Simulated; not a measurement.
YSe: do energies and stresses tell the same story?

Method: DFT PBEsol, scalar-relativistic, plane waves, PAW.

Plane waves to 420 eV, a k mesh through Γ of 12×12×12 on the computed 2-atom cell and Gaussian smearing (0.10 eV); no spin polarisation.

Relaxed cell: Fm-3m, a = 5.689 Å, b = 5.689 Å, c = 5.689 Å, α = 90.00°, β = 90.00°, γ = 90.00°, 2 atoms in the primitive cell. Whether it is the stable form of this composition wasn't checked.

Energies at zero smearing and pressures from the stress tensor, at volumes with shape and atoms relaxed:
```json
{"V (Å³/atom)": "20.253", "E − E(first) (meV/atom)": "0.00", "P (GPa)": "14.74"}
{"V (Å³/atom)": "20.944", "E − E(first) (meV/atom)": "-53.22", "P (GPa)": "10.11"}
{"V (Å³/atom)": "21.634", "E − E(first) (meV/atom)": "-88.05", "P (GPa)": "6.19"}
{"V (Å³/atom)": "22.325", "E − E(first) (meV/atom)": "-107.26", "P (GPa)": "2.85"}
{"V (Å³/atom)": "23.015", "E − E(first) (meV/atom)": "-113.18", "P (GPa)": "0.01"}
{"V (Å³/atom)": "23.706", "E − E(first) (meV/atom)": "-107.81", "P (GPa)": "-2.40"}
{"V (Å³/atom)": "24.396", "E − E(first) (meV/atom)": "-92.83", "P (GPa)": "-4.46"}
{"V (Å³/atom)": "25.317", "E − E(first) (meV/atom)": "-60.39", "P (GPa)": "-6.72"}
```

Task: Check P = −dE/dV between neighbouring volumes, and get the bulk modulus from the pressures alone.

Result: With 1 eV/Å³ = 160.2 GPa:
```json
{"middle V (Å³/atom)": "20.599", "−ΔE/ΔV (GPa)": "12.349", "mean P (GPa)": "12.425"}
{"middle V (Å³/atom)": "21.289", "−ΔE/ΔV (GPa)": "8.082", "mean P (GPa)": "8.150"}
{"middle V (Å³/atom)": "21.979", "−ΔE/ΔV (GPa)": "4.458", "mean P (GPa)": "4.518"}
{"middle V (Å³/atom)": "22.670", "−ΔE/ΔV (GPa)": "1.375", "mean P (GPa)": "1.430"}
{"middle V (Å³/atom)": "23.360", "−ΔE/ΔV (GPa)": "-1.246", "mean P (GPa)": "-1.196"}
{"middle V (Å³/atom)": "24.051", "−ΔE/ΔV (GPa)": "-3.476", "mean P (GPa)": "-3.430"}
{"middle V (Å³/atom)": "24.856", "−ΔE/ΔV (GPa)": "-5.647", "mean P (GPa)": "-5.588"}
```

The two differ by 0.08 GPa at most. The mean of two end pressures misses the average over a step by about ΔV² P″/12, up to 0.06 GPa here; with that taken off 0.02 GPa remains. Around V = 23.015 Å³/atom, the two neighbours give B = −V ΔP/ΔV = 23.015 × 5.25 / 1.381 = 87.5 GPa, against B0 = 87.1 GPa from the Birch–Murnaghan fit of the energies.

Spin polarisation was left out, and a magnetic state may lie lower.

Wall times with 2 atoms in the input, where recorded: PBEsol single point (8 runs), 3.1 to 22 s each; PBEsol cell relaxation, 20 s. They ran on one thread of Arm Neoverse V1. Launch command: `dft run input.yaml --threads 1 --pin off --max-ram 2560MiB --backend cpu --events-out ev --progress --plain --runs-dir out`. This isn't a like-for-like benchmark. The hosts were shared with other jobs. The program was a development build.
